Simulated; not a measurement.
Crystal: ThP.

```
CELL_PARAMETERS angstrom
0.00000 2.91200 2.91200
2.91200 0.00000 2.91200
2.91200 2.91200 0.00000
ATOMIC_POSITIONS crystal
Th 0.50000 0.50000 0.50000
P 0.00000 0.00000 0.00000
```

- Program: an electronic-structure code
- Task: relaxation of cell and atoms
- Functional: revPBE
- Potentials or basis: built-in PAW
- Cutoff: 420 eV (not typed: the program's choice for these potentials)
- k mesh: 8 × 8 × 8
- Occupations: fermi-dirac, width 0.05 eV
- Spin: no spin polarisation

At the start: volume 24.69 Å³/atom.

Question: How do energy, volume and symmetry change on relaxing?

Answer: It ends after 4 steps and the volume is 25.40 Å³/atom (+2.9 %); space group Fm-3m (No. 225, to 0.05 Å).

The path:
| step | energy change (eV) | largest force (eV/Å) | volume (Å³) |
| --- | --- | --- | --- |
| 1 | 0.0000 | 0.0000 | 49.39 |
| 2 | -0.0136 | 0.0000 | 50.93 |
| 3 | -0.0138 | 0.0000 | 50.80 |
| 4 | -0.0139 | 0.0000 | 50.80 |

Final structure:
```xyz
2
Lattice="0.0000 2.9395 2.9395 2.9395 0.0000 2.9395 2.9395 2.9395 0.0000" Properties=species:S:1:pos:R:3 pbc="T T T"
Th    2.9395    2.9395    2.9395
P     0.0000    0.0000    0.0000
```

Caveat: the plane-wave basis is chosen anew once the cell has moved, so the energies of steps on either side of that aren't comparable; the PAW data sets come from PBE, with cores solved anew for the run's functional, which leaves a small shift of forces and pressure.

Run time: the revPBE cell relaxation behind this (2 atoms in its input) needed 4.2 s of wall time on 2 threads of AMD EPYC 7R13 (Zen 3), with a peak memory of 0.39 GiB. The command was `dft run input.yaml --threads 2 --pin off --max-ram 5632MiB --backend cpu --events-out ev --progress --plain --runs-dir out`. The host was shared with other jobs. The program was a development build.
